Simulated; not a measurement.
# CoPtO2 (P1): convergence with k mesh

Aim: find how far k mesh must go before the results for CoPtO2 settle, at LDA. This setting moves, with any that are tied to it; all else stays.

All numbers are computed with an electronic-structure code; they aren't measurements. Logs are shortened: lines on timing, memory, paths and dates and some standing lists are left out, and cuts for length are marked.

## Step 1: The cell of the first run

The typed cell holds 4 atoms: a = 6.159 Å, b = 6.159 Å, c = 6.159 Å, α = 26.51°, β = 26.51°, γ = 26.51°.

The cell is a database's computed one.

The cell isn't the ideal one: atoms moved at random, drawn with an rms of 0.05 Å.

## Step 2: With k mesh 3 × 3 × 3

File input.yaml:

```yaml
crystal:
  lattice:
    - [1.4122699173, 0.8153744169, 5.9393891094]
    - [-1.4122699173, 0.8153744169, 5.9393891094]
    - [0.0, -1.6307488338, 5.9393891094]
  atoms:
    - { symbol: Pt, position: [-0.003123, -0.008481, 0.017939] }
    - { symbol: Co, position: [0.498211, 0.496543, 0.516482], spin: 2.0 }
    - { symbol: O, position: [0.104507, 0.110929, 0.117353] }
    - { symbol: O, position: [0.87229, 0.891035, 0.896858] }
hamiltonian:
  xc: lda
  pseudopotentials: { kind: paw }
magnetization:
  spin_polarized: true
kpoints:
  mp_grid: { grid: [3, 3, 3] }
scf:
  occupations: { method: fermi_dirac, width: 0.1 }
output:
  forces: true
  stress: true
  eigenvalues: true
```

Potentials or basis: built-in PAW.

Launch:

```
> dft run input.yaml --threads 2 --pin off --max-ram 5632MiB --backend cpu --events-out ev --progress --plain --runs-dir out
```

Log:

```text
Warning: RAYON_NUM_THREADS=2 ignored (pool sized by the plan → 2); use --threads N
basis.fft_grid_basis auto: the FFT boxes are laid along the combinations [[1, 0, -1], [0, 1, -1], [0, 0, 1]] of the cell's own vectors, 2.825, 2.825 and 6.159 Å long. The dense box has 20×20×45 points. Along the cell's own vectors, as sized, it would have 45×45×45, 5.06 times as many. basis.fft_grid_basis: typed keeps the cell's own vectors: state it where this run's energies or levels are differenced outside the engine with another run's, or held beside a run that keeps those vectors.
Engine: dft, aarch64-unknown-linux-gnu
Pseudopotentials: kind: paw
Pseudopotential: Pt, paw, valence charge 18, recommended cutoff 420 eV (normal), Pt.paw
Pseudopotential: Co, paw, valence charge 17, recommended cutoff 420 eV (normal), Co.paw
Pseudopotential: O, paw, valence charge 6, recommended cutoff 420 eV (normal), O.paw
Functional definition: SPW92
  exchange = slater_x
  correlation = pw_c
Crystal: 4 atoms, lattice volume = 41.036 Å³
Basis set: ecut = 420 eV, 805 PW (Γ), FFT grids on a1−a3, a2−a3, a3
Bands: 30, of which v1, the nominal top of the filled ones, is band 24 counted from 1 (23 counted from 0)
Symmetry: 1 space group operations
Space group: P1 (ITA 1), of the structure as read, at distance tolerance 3.4e-5 Å
Magnetic group: BNS 1.1 (UNI 1), of the structure as read, at distance tolerance 3.4e-5 Å
k-points: 14 of 27 (time reversal used)
Non-local potential: Pt, projectors of the file, l = 0: 3, l = 1: 2, l = 2: 2, l = 3: 1
Non-local potential: Co, projectors of the file, l = 0: 3, l = 1: 2, l = 2: 3, l = 3: 1
Non-local potential: O, projectors of the file, l = 0: 2, l = 1: 2, l = 2: 1
PAW form: soft (Blöchl's): semilocal exchange-correlation on the pseudo side does not see the compensation charge
PAW frozen core: Pt, regenerated for the run's functional, and the local potential with it (the file was generated under x = pbe(κ = 0.804, μ = 0.2195149727645171), c = pbe(β = 0.06672455060314922))
PAW frozen core: Co, regenerated for the run's functional, and the local potential with it (the file was generated under x = pbe(κ = 0.804, μ = 0.2195149727645171), c = pbe(β = 0.06672455060314922))
PAW frozen core: O, regenerated for the run's functional, and the local potential with it (the file was generated under x = pbe(κ = 0.804, μ = 0.2195149727645171), c = pbe(β = 0.06672455060314922))
PAW one-centre angular grid: Pt, 590 points (default); XC on 64 Gauss nodes
PAW one-centre angular grid: Co, 590 points (default); XC on 64 Gauss nodes
PAW one-centre angular grid: O, 110 points (default); XC on 64 Gauss nodes
Initial density: superposition of atomic densities (chi_scale 0.1, normalization cell, long waves kept (reshape's long-wave potential 0.28 eV rms))
Starting moments: Σ|m| = 2 μB on 1 of 4 sites
Initial wavefunctions: pseudopotential atomic-orbital guess
Functional: x = slater, c = lda
SCF iter   1: F=—  HF=-18415.628945 eV  |F-HF|=—  |Δ(HF+E_count)|=         —  Δρ=1.70e-1 (↑1.04e-1 ↓1.70e-1)  dr2=5.34e0  dr2_m=5.67e0  M=0.232 μB ∫|m|=0.307 μB  β_m=0.30  ethr=3.10e-3  ⟨swp⟩=5.9  Hψ=2903  notcnv=0
[... 25 lines left out ...]
SCF iter  23: F=—  HF=-18416.376794 eV  |F-HF|=—  |Δ(HF+E_count)|=   2.53e-7  Δρ=1.57e-5 (↑1.38e-5 ↓1.57e-5)  dr2=2.44e-7  dr2_m=4.37e-9  M=0.349 μB ∫|m|=0.370 μB  β_m=0.67  ethr=2.80e-9  ⟨swp⟩=2.5  Hψ=1295  notcnv=0
SCF iter  24: F=—  HF=-18416.376794 eV  |F-HF|=—  |Δ(HF+E_count)|=   2.47e-8  Δρ=5.79e-6 (↑5.79e-6 ↓4.77e-6)  dr2=4.70e-8  dr2_m=1.04e-9  M=0.349 μB ∫|m|=0.370 μB  β_m=0.84  ethr=5.19e-10  ⟨swp⟩=2.5  Hψ=1255  notcnv=0
SCF iter  25: F=—  HF=-18416.376794 eV  |F-HF|=—  |Δ(HF+E_count)|=   3.39e-9  Δρ=2.23e-6 (↑2.09e-6 ↓2.23e-6)  dr2=5.81e-9  dr2_m=6.95e-10  M=0.349 μB ∫|m|=0.370 μB  β_m=0.92  ethr=9.99e-11  ⟨swp⟩=2.1  Hψ=1147  notcnv=0
SCF iter  26: F=-18416.376794 eV  HF=-18416.376794 eV  |F-HF|=4.29e-9  |Δ(HF+E_count)|=  7.28e-11  Δρ=1.60e-6 (↑1.60e-6 ↓1.57e-6)  dr2=4.77e-9  dr2_m=1.22e-11  M=0.349 μB ∫|m|=0.370 μB  ethr=1.24e-11  ⟨swp⟩=1.0  Hψ=1792  notcnv=0
SCF 1 converged in 26 iterations: F = -18416.376794 eV  dr2 = 4.77e-9
at 5 of the mixer's solves, the last at iteration 16, it left a direction of its history that read negative out of its fit and stepped the other way along it
SCF converged after 26 iterations
Magnetization: 0.3493 μB (23.6747 up, 23.3253 down)
Absolute magnetization: 0.3689 μB (∫|ρ↑−ρ↓|, with the PAW one-centre terms)
Spin contamination: 0.0045 ħ² per cell (⟨S²⟩ above its minimum at these occupations)
Per-site moments (μB) at R_I (Å): [(0.24438135305489705, 0.7998973737515224), (-0.0043125091639998475, 0.7551118821649581), (0.0038261849045399077, 0.7969537523925168), (0.0009122110943071381, 0.7551118821649581)]
Free energy (F): -18416.376794 eV
Harris-Foulkes:  -18416.376794 eV  (|F-HF|=4.29e-9)
Internal energy: -18416.257494 eV  (E = F + TS)
E sigma→0 (E₀):  -18416.317144 eV
Entropy (-TS):   -0.119300 eV (-29.825 meV/atom)
Fermi energy:    15.506265 eV
--- Per-component energies (eV) ---
  E_band       = -491.744549
  E_kinetic    = 1435.113794
  E_local      = -5691.069085  (includes V_loc(G=0)·N_el)
  E_nonlocal   = 766.916083
  E_hartree    = 2269.776662
  E_xc         = -560.706882
  E_vxc        = -690.824383  (∫ρ·V_xc dr)
  E_paw        = -10921.161775  (= ΣΔE_a)
  E_vpaw       = -851.442494  (= ΣTr[D̂ρ^β])
  E_aug_tail   = 0.005073  (compensation charges beyond the density's cutoff)
  E_ewald      = -5716.207325
  E_core_change = 1.075963  (= ΣΔE_core)
  E_smearing   = -0.119300  (= −TS)
  E_closure    = 0.000000  (closes the sum)
  Σ components = -18416.376794   (vs F -18416.376794, Δ=0.00e0)
--- Forces (eV/Å), atoms counted from 1 ---
  atom   1  Pt    -0.19858192     0.13934909    -1.02028069
  atom   2  Co    -0.58235162     0.28226881    -2.10316278
  atom   3  O      0.21021986    -0.23149019     1.55713329
  atom   4  O      0.57071386    -0.19012734     1.56628546
  max |Σ_I F_I| component: 2.47e-5 eV/Å
--- Stress (GPa, compression-positive) ---
       -6.523529      -0.539162       0.690865
       -0.539162      -6.355988       0.166479
        0.690866       0.166479     -12.557430
  P = ⅓ Tr σ = -8.4790 GPa (-84.790 kbar)
--- Band table (eV; the first three rows and the last of 28) ---
  k-point 0 ↑: bands = ["-82.6896", "-78.9983", "-42.7188", "-42.6934", "-42.6118", "-37.1635", "-36.4849", "-36.4836", "-5.4028", "-3.3683", "6.2943", "9.1982", "9.2716", "9.3304", "11.3615", "12.6274", "12.6656", "13.0194", "13.0244", "14.0887", "14.1646", "14.5250", "14.5660", "14.6145", "17.7881", "17.8493", "18.8209", "21.6497", "24.8377", "27.5833"]
  k-point 1 ↑: bands = ["-82.6775", "-78.9924", "-42.7702", "-42.7173", "-42.6024", "-37.1377", "-36.6974", "-36.5381", "-4.3496", "-3.3122", "7.3888", "7.9821", "9.2285", "9.7485", "10.7760", "11.0693", "11.1931", "13.3771", "13.9216", "14.2837", "14.7265", "15.0487", "15.2274", "15.2500", "16.8380", "17.2239", "19.4396", "25.2549", "26.1231", "27.9688"]
  k-point 2 ↑: bands = ["-82.6775", "-78.9924", "-42.7790", "-42.7087", "-42.6024", "-37.1377", "-36.6976", "-36.5379", "-4.3494", "-3.3122", "7.3820", "7.9983", "9.2301", "9.7940", "10.7883", "11.0716", "11.1613", "13.3466", "13.9417", "14.2702", "14.7255", "15.0399", "15.2231", "15.2449", "16.8408", "17.2051", "19.4373", "25.2426", "26.1254", "27.9704"]
  k-point 13 ↓: bands = ["-82.5022", "-78.9984", "-42.7624", "-42.7345", "-42.6099", "-37.0299", "-36.4420", "-36.2801", "-4.1510", "-3.5551", "7.5915", "8.4211", "9.3387", "9.7460", "10.1657", "11.0863", "11.1305", "13.4573", "14.2847", "14.4932", "14.6677", "15.0891", "15.1649", "15.5258", "16.5148", "17.3407", "19.9981", "24.6848", "27.2872", "27.7667"]
```

Run time: 4.8 s. Hardware: 2 threads of Arm Neoverse V2, shared host; peak memory 0.31 GiB.

What came out:

```
Free energy            : -18416.3768 eV
Pressure               : -8.5 GPa
Largest force          : 2.200 eV/Å
Band gap on the k mesh : none (metal or under the smearing width)
Net moment             : 0.35 μB per cell
Absolute moment        : 0.37 μB per cell
Site moments           : Pt +0.24; Co -0.00; O +0.00 μB
```

## Step 3: With k mesh 4 × 4 × 4

input.yaml: that of step 2 with these lines changed.

```diff
@@ -16,3 +16,3 @@
 kpoints:
-  mp_grid: { grid: [3, 3, 3] }
+  mp_grid: { grid: [4, 4, 4] }
 scf:
```

Potentials or basis: built-in PAW.

Launch:

```
> dft run input.yaml --threads 2 --pin off --max-ram 5632MiB --backend cpu --events-out ev --progress --plain --runs-dir out
```

Wall time 5.8 s (2 threads of Arm Neoverse V2, shared host); peak memory 0.34 GiB.

What came out:

* Free energy: -18416.9378 eV
* Pressure: -9.5 GPa
* Largest force: 2.141 eV/Å
* Band gap on the k mesh: none (metal or under the smearing width)
* Net moment: 0.00 μB per cell
* Absolute moment: 0.00 μB per cell

## Step 4: With k mesh 5 × 5 × 5

input.yaml: that of step 3 with these lines changed.

```diff
@@ -16,3 +16,3 @@
 kpoints:
-  mp_grid: { grid: [4, 4, 4] }
+  mp_grid: { grid: [5, 5, 5] }
 scf:
```

Launch:

```
> dft run input.yaml --threads 2 --pin off --max-ram 5632MiB --backend cpu --events-out ev --progress --plain --runs-dir out
```

Wall time 11 s (2 threads of Arm Neoverse V2, shared host); peak memory 0.38 GiB.

What came out:

| Item | Value |
| --- | --- |
| Free energy | -18416.5733 eV |
| Pressure | -9.1 GPa |
| Largest force | 2.181 eV/Å |
| Band gap on the k mesh | none (metal or under the smearing width) |
| Net moment | 0.00 μB per cell |
| Absolute moment | 0.00 μB per cell |

## Step 5: With k mesh 6 × 6 × 6

input.yaml: that of step 4 with these lines changed.

```diff
@@ -16,3 +16,3 @@
 kpoints:
-  mp_grid: { grid: [5, 5, 5] }
+  mp_grid: { grid: [6, 6, 6] }
 scf:
```

Launch:

```
> dft run input.yaml --threads 2 --pin off --max-ram 5632MiB --backend cpu --events-out ev --progress --plain --runs-dir out
```

Wall time 17 s (2 threads of Arm Neoverse V2, shared host); peak memory 0.45 GiB.

What came out:

| Item | Value |
| --- | --- |
| Free energy | -18416.9103 eV |
| Pressure | -11.0 GPa |
| Largest force | 2.259 eV/Å |
| Band gap on the k mesh | none (metal or under the smearing width) |
| Net moment | 0.00 μB per cell |
| Absolute moment | 0.00 μB per cell |

## Step 6: With k mesh 8 × 8 × 8

input.yaml: that of step 5 with these lines changed.

```diff
@@ -16,3 +16,3 @@
 kpoints:
-  mp_grid: { grid: [6, 6, 6] }
+  mp_grid: { grid: [8, 8, 8] }
 scf:
```

Potentials or basis: built-in PAW.

Launch:

```
> dft run input.yaml --threads 2 --pin off --max-ram 5632MiB --backend cpu --events-out ev --progress --plain --runs-dir out
```

It took 45 s on 2 threads of Arm Neoverse V2, shared host; peak memory 0.69 GiB.

Results (log left out):

```yaml
Free_energy: -18416.8134 eV
Pressure: -10.6 GPa
Largest_force: 2.258 eV/Å
Band_gap_on_the_k_mesh: none (metal or under the smearing width)
Net_moment: 0.00 μB per cell
Absolute_moment: 0.00 μB per cell
```

## Step 7: With k mesh 10 × 10 × 10

input.yaml: that of step 6 with these lines changed.

```diff
@@ -16,3 +16,3 @@
 kpoints:
-  mp_grid: { grid: [8, 8, 8] }
+  mp_grid: { grid: [10, 10, 10] }
 scf:
```

Launch:

```
> dft run input.yaml --threads 2 --pin off --max-ram 5632MiB --backend cpu --events-out ev --progress --plain --runs-dir out
```

Run time: 71 s. Hardware: 2 threads of Arm Neoverse V2, shared host; peak memory 1.1 GiB.

Results (log left out):

```
Free energy            : -18416.7915 eV
Pressure               : -10.2 GPa
Largest force          : 2.226 eV/Å
Band gap on the k mesh : none (metal or under the smearing width)
Net moment             : 0.00 μB per cell
Absolute moment        : 0.00 μB per cell
```

## Step 8: With k mesh 12 × 12 × 12

input.yaml: that of step 7 with these lines changed.

```diff
@@ -16,3 +16,3 @@
 kpoints:
-  mp_grid: { grid: [10, 10, 10] }
+  mp_grid: { grid: [12, 12, 12] }
 scf:
```

Launch:

```
> dft run input.yaml --threads 2 --pin off --max-ram 5632MiB --backend cpu --events-out ev --progress --plain --runs-dir out
```

It took 2.1 min on 2 threads of Arm Neoverse V2, shared host; peak memory 1.6 GiB.

It converged, with:

```
Free energy            : -18416.8053 eV
Pressure               : -10.1 GPa
Largest force          : 2.208 eV/Å
Band gap on the k mesh : none (metal or under the smearing width)
Net moment             : 0.00 μB per cell
Absolute moment        : 0.00 μB per cell
```

## Step 9: With k mesh 15 × 15 × 15

input.yaml: that of step 8 with these lines changed.

```diff
@@ -16,3 +16,3 @@
 kpoints:
-  mp_grid: { grid: [12, 12, 12] }
+  mp_grid: { grid: [15, 15, 15] }
 scf:
```

Potentials or basis: built-in PAW.

Launch:

```
> dft run input.yaml --threads 2 --pin off --max-ram 5632MiB --backend cpu --events-out ev --progress --plain --runs-dir out
```

Wall time 4.4 min (2 threads of Arm Neoverse V2, shared host); peak memory 2.9 GiB.

It converged, with:

```
Free energy            : -18416.8119 eV
Pressure               : -10.4 GPa
Largest force          : 2.232 eV/Å
Band gap on the k mesh : none (metal or under the smearing width)
Net moment             : 0.00 μB per cell
Absolute moment        : 0.00 μB per cell
```

## Step 10: With k mesh 18 × 18 × 18

input.yaml: that of step 9 with these lines changed.

```diff
@@ -16,3 +16,3 @@
 kpoints:
-  mp_grid: { grid: [15, 15, 15] }
+  mp_grid: { grid: [18, 18, 18] }
 scf:
```

Launch:

```
> dft run input.yaml --threads 2 --pin off --max-ram 5632MiB --backend cpu --events-out ev --progress --plain --runs-dir out
```

It took 96 s on 2 threads of Arm Neoverse V2, shared host.

The run was cut off at its time limit.

## Step 11: The series at a glance

| k mesh | energy less the tightest run, at zero smearing (meV/atom) | pressure (GPa) | largest force (eV/Å) | absolute moment (μB) | SCF cycles | CPU time (s) | peak memory (GiB) |
| --- | --- | --- | --- | --- | --- | --- | --- |
| 3 × 3 × 3 | 119.31 | -8.48 | 2.200 | 0.37 | 26 | 9.3 | 0.31 |
| 4 × 4 × 4 | -30.99 | -9.49 | 2.141 | 0.00 | 14 | 11 | 0.34 |
| 5 × 5 × 5 | 62.42 | -9.05 | 2.181 | 0.00 | 15 | 21 | 0.38 |
| 6 × 6 × 6 | -25.72 | -10.98 | 2.259 | 0.00 | 14 | 33 | 0.45 |
| 8 × 8 × 8 | -0.58 | -10.64 | 2.258 | 0.00 | 17 | 89 | 0.69 |
| 10 × 10 × 10 | 6.01 | -10.25 | 2.226 | 0.00 | 13 | 140 | 1.1 |
| 12 × 12 × 12 | 2.17 | -10.13 | 2.208 | 0.00 | 13 | 250 | 1.6 |
| 15 × 15 × 15 | 0.00 | -10.35 | 2.232 | 0.00 | 13 | 520 | 2.9 |
| 18 × 18 × 18 | timed out after 96 s | - | - | - | - | - | - |

Against the tightest run, the absolute moment stays within 0.02 μB from 4 × 4 × 4 on. Not settled before the last step: the energy (to 1 meV/atom), the pressure (to 0.1 GPa), the largest force (to 0.005 eV/Å). Meshes of other sizes hit other points, so gaps and Fermi surfaces needn't settle smoothly. The tightest run that finished is the yardstick and may itself not be fully converged.

Caveats: the starting moments collapsed, and a magnetic state may lie lower; semilocal functionals often make such compounds metallic where correlation or magnetic order opens a gap, which also shifts bond lengths; the PAW data sets come from PBE, with cores solved anew for the run's functional, which leaves a small shift of forces and pressure; the starting moments weren't kept.
